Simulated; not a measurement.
# Computed properties of In$_{2}$Ag

```
CELL_PARAMETERS angstrom
-3.43450 3.43450 2.80200
3.43450 -3.43450 2.80200
3.43450 3.43450 -2.80200
ATOMIC_POSITIONS crystal
In 0.15800 0.65800 0.81600
In 0.65800 0.84200 0.50000
In 0.84200 0.34200 0.18400
In 0.34200 0.15800 0.50000
Ag 0.75000 0.75000 0.00000
Ag 0.25000 0.25000 0.00000
```

Atom numbers follow the list: In1, In2, In3, In4, Ag5, Ag6.

The cell is COD entry 1509416, as deposited and not checked against the literature; nothing was relaxed. It is an old determination, and later ones may differ.

Spin–orbit coupling is left out, though it moves levels of the heavy atoms by tenths of an eV or more.

Levels of theory: DFT, PBE, all-electron LAPW, scalar-relativistic; DFT, PBE, PAW with the program's default frozen-core files, scalar-relativistic.

For LAPW: a Γ-centred 8×8×7 k mesh, Fermi–Dirac smearing of 0.03 eV, basis error target 1 meV/atom, no spin polarisation; this mesh doesn't keep the crystal's whole symmetry, which leaves small spurious terms. PAW takes a cutoff of 420 eV at this cell. The runs share mesh, smearing and spin set-up. Values come from LAPW unless marked.

* Löwdin charges (with 0.19 e of the cell spilling out of the atomic basis, so their sizes and signs hang on that basis): In1 -0.28, Ag5 0.66 e
* Largest force: 0.200 eV/Å on In1
* Band gap: none: bands cross the Fermi level, a metal
* Pressure at this cell: 3.62 GPa
* Density of states at the Fermi level (0.2 eV bin): 2.28 states/eV per cell
* Volume per atom: 148.7 bohr³

(1) Give the computed value. Stress xx, yy, zz (compression positive).

(2) Predict this quantity. Bader charges (from the PAW run).

## Answers

(1) 3.33, 3.33, 4.20 GPa.

(2) In1 +0.22, Ag5 -0.43 e.

Of two timed runs behind this (inputs of 6 atoms), the shorter needed 68 s of wall time and the longer 3.2 min, on 2 threads (processor not recorded). The program was a development build.
